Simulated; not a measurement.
**AlGaN2: rattled cells**

This session takes AlGaN2 and sets out to compute energies and forces of randomly disturbed cells.

Computed with an electronic-structure code (DFT r2SCAN, scalar-relativistic, plane waves, PAW, unless a step's input says otherwise).

**1. The structure to begin with**

It takes space group P-4m2 (No. 115, tetragonal). The conventional cell has a = 3.141 Å, b = 3.141 Å, c = 4.424 Å, α = 90.00°, β = 90.00°, γ = 90.00°. Al (site symmetry -4m2) is surrounded by 4 N at 1.89 Å. Around Ga (site symmetry -4m2) lie 4 N at 1.95 Å. N (site symmetry 2mm) is surrounded by 2 Al at 1.89 Å and 2 Ga at 1.95 Å.

Structure file:

```cif
data_structure
_symmetry_space_group_name_H-M 'P 1'
_symmetry_Int_Tables_number 1
_cell_length_a 3.1409
_cell_length_b 3.1409
_cell_length_c 4.4238
_cell_angle_alpha 90.000
_cell_angle_beta 90.000
_cell_angle_gamma 90.000
_cell_volume 43.64
loop_
_atom_site_label
_atom_site_type_symbol
_atom_site_fract_x
_atom_site_fract_y
_atom_site_fract_z
_atom_site_occupancy
Al1 Al 0.50000 0.50000 0.50000 1
Ga1 Ga 0.00000 0.00000 0.00000 1
N1 N 0.50000 0.00000 0.73826 1
N2 N 0.00000 0.50000 0.26174 1
```

It goes back to an entry of the Materials Project, which need not be the stable form.

The cell is taken as given, not relaxed at this level.

**2. The reference cell**

Reference values: F = -5104.8075 eV; pressure -0.37 GPa; largest force 0.093 eV/Å; gap on the mesh 3.35 eV. It was computed beforehand with the settings of the runs below.

**3. Setting up rattled cells**

All atoms are moved at random with no net shift, in some cells together with a random strain.

**4. At rms move = 0.040 Å**

input.yaml

```yaml
crystal:
  lattice:
    - [3.1408770487, 0.0, 0.0]
    - [0.0, 3.1408770487, 0.0]
    - [0.0, 0.0, 4.42383794]
  atoms:
    - { symbol: Al, position: [0.4992724137, 0.5081930488, 0.4918414625] }
    - { symbol: Ga, position: [0.0046221117, -0.008654483, 0.0108692456] }
    - { symbol: "N", position: [0.4987504464, 0.0077864228, 0.7360476771] }
    - { symbol: "N", position: [-0.0026449718, 0.4926750114, 0.2612416148] }
basis:
  ecutwfc: 500
kpoints:
  mp_grid: { grid: [8, 8, 6] }
hamiltonian:
  xc: r2scan
scf:
  occupations: { method: gaussian, width: 0.05 }
output:
  forces: true
  stress: true
  eigenvalues: true
```

Started as:

```
$ dft run input.yaml --threads 2 --pin off --max-ram 5120MiB --backend cpu --events-out ev --progress --plain --runs-dir out
```

**5. Point rms move = 0.207 Å**

input.yaml

```yaml
crystal:
  lattice:
    - [3.1408770487, 0.0, 0.0]
    - [0.0, 3.1408770487, 0.0]
    - [0.0, 0.0, 4.42383794]
  atoms:
    - { symbol: Al, position: [0.4892315703, 0.5813713864, 0.5156891248] }
    - { symbol: Ga, position: [0.0056889084, -0.0365543147, -0.036329654] }
    - { symbol: "N", position: [0.5089108011, -0.0335922329, 0.7150806982] }
    - { symbol: "N", position: [-0.0038312799, 0.4887751611, 0.3055598311] }
basis:
  ecutwfc: 500
kpoints:
  mp_grid: { grid: [8, 8, 6] }
hamiltonian:
  xc: r2scan
scf:
  occupations: { method: gaussian, width: 0.05 }
output:
  forces: true
  stress: true
  eigenvalues: true
  write_density: true
  write_potential: true
  elf: true
  volumetric_format: npy
```

**6. Point rms move = 0.460 Å**

input.yaml

```yaml
crystal:
  lattice:
    - [3.1122372992, -0.0173567597, -0.0978113235]
    - [-0.0173567597, 3.1987743519, -0.0483722666]
    - [-0.1377645279, -0.0681309918, 4.2810655548]
  atoms:
    - { symbol: Al, position: [0.3674180731, 0.6129405894, 0.5371954903] }
    - { symbol: Ga, position: [0.0349087257, -0.1696507776, -0.0218184257] }
    - { symbol: "N", position: [0.5451253663, -0.0565451527, 0.7427421058] }
    - { symbol: "N", position: [0.0525478349, 0.6132553409, 0.2418808296] }
basis:
  ecutwfc: 500
kpoints:
  mp_grid: { grid: [8, 8, 6] }
hamiltonian:
  xc: r2scan
scf:
  occupations: { method: gaussian, width: 0.05 }
output:
  forces: true
  stress: true
  eigenvalues: true
```

**7. rms move = 0.503 Å**

input.yaml

```yaml
crystal:
  lattice:
    - [3.1408770487, 0.0, 0.0]
    - [0.0, 3.1408770487, 0.0]
    - [0.0, 0.0, 4.42383794]
  atoms:
    - { symbol: Al, position: [0.5900442761, 0.5747154931, 0.5002274535] }
    - { symbol: Ga, position: [-0.0027211651, 0.0554684658, -0.0176591332] }
    - { symbol: "N", position: [0.3338829171, 0.0226082147, 0.6643873229] }
    - { symbol: "N", position: [0.0787939719, 0.3472078265, 0.3530443568] }
basis:
  ecutwfc: 500
kpoints:
  mp_grid: { grid: [8, 8, 6] }
hamiltonian:
  xc: r2scan
scf:
  occupations: { method: gaussian, width: 0.05 }
output:
  forces: true
  stress: true
  eigenvalues: true
```

**8. rms move = 0.103 Å**

input.yaml

```yaml
crystal:
  lattice:
    - [3.0861688525, 0.1176612032, 0.0451940227]
    - [0.1176612032, 3.1378823845, -0.0173102966]
    - [0.0636545235, -0.0243810711, 4.3034895155]
  atoms:
    - { symbol: Al, position: [0.511396633, 0.5058632076, 0.5098307549] }
    - { symbol: Ga, position: [0.0014669098, -0.0135394282, -0.0352135611] }
    - { symbol: "N", position: [0.4830464601, -0.0077109055, 0.7534983881] }
    - { symbol: "N", position: [0.0040899971, 0.515387126, 0.2718844181] }
basis:
  ecutwfc: 500
kpoints:
  mp_grid: { grid: [8, 8, 6] }
hamiltonian:
  xc: r2scan
scf:
  occupations: { method: gaussian, width: 0.05 }
output:
  forces: true
  stress: true
  eigenvalues: true
```

(Steps that only read results are left out.)

Before running it: what results should come out?

**Answer**, as computed:

| quantity | value |
| --- | --- |
| costliest cell | 3313.1 meV/atom at an rms move of 0.460 Å |

**Reading.** The cost runs from 18.3 to 3313.1 meV/atom. Energy over the square of the rms move lies between 5.1 and 20.7 eV/Å² per atom; a harmonic solid under isotropic random moves would keep it roughly constant, while strain and close contacts change it. The gap on the mesh, 3.35 eV at the start, reads zero at rms move = 0.503. The final runs have no spin polarisation, so a magnetic state may lie lower. Where forces pass 15 eV/Å atoms stand far too close, the PAW spheres overlap strongly and those numbers are rough.

Cost: 5 of the runs behind this (r2SCAN single point; inputs of 4 atoms) took 17 to 23 s of wall time each (median 18 s), on 2 threads of Arm Neoverse V2. The hosts were shared, and the program was a development build.
